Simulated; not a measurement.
**Ce on a Ba site in BaBrF: two starts of the same cell**

Level of theory: PBE+U (Ce 5 eV), collinear spin, scalar-relativistic; plane waves to 420 eV (PAW set soft_2), k-mesh 2×2×2.

The host crystal:

```cif
data_structure
_symmetry_space_group_name_H-M 'P 1'
_symmetry_Int_Tables_number 1
_cell_length_a 4.5415
_cell_length_b 4.5415
_cell_length_c 7.5979
_cell_angle_alpha 90.000
_cell_angle_beta 90.000
_cell_angle_gamma 90.000
_cell_volume 156.71
loop_
_atom_site_label
_atom_site_type_symbol
_atom_site_fract_x
_atom_site_fract_y
_atom_site_fract_z
_atom_site_occupancy
Ba1 Ba 0.00000 0.50000 0.80941 1
Ba2 Ba 0.50000 0.00000 0.19059 1
Br1 Br 0.50000 0.00000 0.64841 1
Br2 Br 0.00000 0.50000 0.35159 1
F1 F 0.50000 0.50000 0.00000 1
F2 F 0.00000 0.00000 0.00000 1
```

The dopant sits at (0.000, 0.500, 0.809) in fractions of that cell, in a supercell of 24 atoms (matrix rows [[0,-2,0],[2,0,0],[-1,1,1]]). It takes 1 of 8 such atoms, so the crystal is heavily doped. Both runs start Ce with the same moment, and its neighbours at different places; then the atoms relax.

| start | starting moment on Ce (μB) | final moment along the start's (μB) | moment of the cell (μB) | 4f electrons (Löwdin, with covalent weight) | nearest neighbours (Å) | gap on the mesh (eV) | carrier in a band of the host |
| --- | --- | --- | --- | --- | --- | --- | --- |
| first (2.65 to 2.74 Å to the neighbours) | 1 | 1.59 | 1.80 | 1.7 | 4 F at 2.57 to 2.58 | 0.00 | yes |
| second (2.47 to 2.48 Å to the neighbours) | 1 | 1.60 | 1.83 | 1.8 | 4 F at 2.58 | 0.00 | yes |

Q: Which start ends lower?

A: Neither: both end within 0.01 eV.

Caveats: a carrier lies in a band of the host or at its edge, so the energy may hold band filling; bands were filled unevenly over the k points at some point of the run; open f or d shells may hold a state above the lowest; the supercell is small; one random start near the defect, so other minima are possible; a known weakness of the program can leave open 4f or 5f shells on a higher state.

Cost: 8 of the runs behind this needed 4.4 s to 5.8 min of wall time each (median 89 s), on 8 threads of Arm Neoverse V1. For example: PBE single point (24 atoms), 4.7 s; PBE cell relaxation (6 atoms), 12 s; PBE phonon run, 31 s; PBE+U relaxation (4 runs, 24 atoms), 2.4 to 5.8 min each. Launch command: `dft run input.yaml --threads 8 --pin off --max-ram 14336MiB --backend cpu --events-out ev --progress --plain --runs-dir out`. Each time covers all that its run computed. The machines were shared with other jobs. The program was a development build.
